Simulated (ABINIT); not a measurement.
Runs of ABINIT 10.8.3 (patched build) on GeSe. It takes space group Fm-3m (No. 225, cubic). The conventional cell has a = 5.617 Å, b = 5.617 Å, c = 5.617 Å, α = 90.00°, β = 90.00°, γ = 90.00°. Se (site symmetry m-3m) is surrounded by 6 Ge at 2.81 Å. Ge (site symmetry m-3m) is surrounded by 6 Se at 2.81 Å. Measurements of this composition are mostly on another form, of space group No. 62.

```csv
task,level,potentials or basis,cutoff (eV),fine-grid cutoff,gap on the mesh (eV),pressure (GPa),V0 of scaled cells (Å³/atom),B0 (GPa)
band structure,TB-mBJ,JTH PAW LDA v2.0,707,1306.15 eV,0.01,-,-,-
band structure,PBEsol,JTH PAW PBE v2.0,599,1197.3 eV,(b),-2.2,-,-
band structure,r2SCAN,JTH PAW PBE v2.0,707,1306.15 eV,(c),0.1,-,-
equation of state,PBEsol,JTH PAW PBE v2.0,599,1197.3 eV,-,-,21.51,67
band structure,LDA,JTH PAW LDA v2.0,599,1197.3 eV,(d),-3.7,-,-
equation of state,LDA,JTH PAW LDA v2.0,599,1197.3 eV,-,-,21.00,(a)
```

Alike in all rows: no spin polarisation; cell as given; k mesh 8 × 8 × 8; smearing fermi-dirac 0.05 eV.

Problem. Fill in the values left out.

Solution. (a) 72; (b) 0.22; (c) 0.02; (d) 0.17.

Caveats: the PAW data sets were made with another functional, which shifts forces and pressure a little (some runs); pressures at fixed basis lie under the slope of the energies (some runs); the constant c of TB-mBJ comes from the pseudo density here, which moves gaps by up to 0.3 eV between sets of potentials (some runs).

A k mesh can miss the band edges, and the runs leave out spin-orbit coupling on Ge, Se.

Wall-clock times with 2 atoms in the input: LDA band structure, 51 s; PBEsol band structure, 59 s; LDA equation of state, 93 s; PBEsol equation of state, 2.2 min; r2SCAN band structure, 4.8 min; TB-mBJ band structure, 7.3 min. They ran on one thread of Intel Xeon Platinum 8488C (Sapphire Rapids). Launch command: `abinit run.abi > log 2>&1`. This isn't a like-for-like benchmark. The hosts were shared with other jobs, which can slow a run.
